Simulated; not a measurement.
LuSb:

```
Lu Sb
1.0
     0.00000    3.03933    3.03933
     3.03933    0.00000    3.03933
     3.03933    3.03933    0.00000
Lu Sb
1 1
Direct
  0.00000 0.00000 0.00000
  0.50000 0.50000 0.50000
```

The cell is a database's computed one.

- Program: an electronic-structure code
- Task: relaxation of cell and atoms
- Functional: PBE
- Dispersion: D3(BJ)
- Potentials or basis: built-in PAW
- Cutoff: 420 eV (not typed: the program's choice for these potentials)
- k mesh: 8 × 8 × 8
- Occupations: fermi-dirac, width 0.05 eV
- Spin: no spin polarisation

At the start: volume 28.08 Å³/atom.

How do energy, volume and symmetry change on relaxing?

It ends after 5 steps and the volume is 27.17 Å³/atom (-3.2 %); space group Fm-3m (No. 225, to 0.05 Å).

The path:
```
step  energy change (eV)  largest force (eV/Å)  volume (Å³)
   1              0.0000                0.0000        56.15
   2             -0.0049                0.0000        52.94
   3             -0.0124                0.0000        54.41
   4             -0.0125                0.0000        54.35
   5             -0.0120                0.0000        54.35
```

Final structure:
```
Lu Sb
1.0
     0.00000    3.00640    3.00640
     3.00640    0.00000    3.00640
     3.00640    3.00640    0.00000
Lu Sb
1 1
Direct
  0.00000 0.00000 0.00000
  0.50000 0.50000 0.50000
```

Caveat: the plane-wave basis is chosen anew once the cell has moved, so the energies of steps on either side of that aren't comparable; pairwise dispersion overbinds metals, which lowers pressure and volume.

Timing: the PBE+D3(BJ) cell relaxation behind this (2 atoms in its input) needed 3.6 s (wall time) on 2 threads of Intel Xeon 6975P-C (Granite Rapids), with a peak memory of 0.45 GiB. Launch command: `dft run input.yaml --threads 2 --pin off --max-ram 5632MiB --backend cpu --events-out ev --progress --plain --runs-dir out`. The host was shared, and the program was a development build.
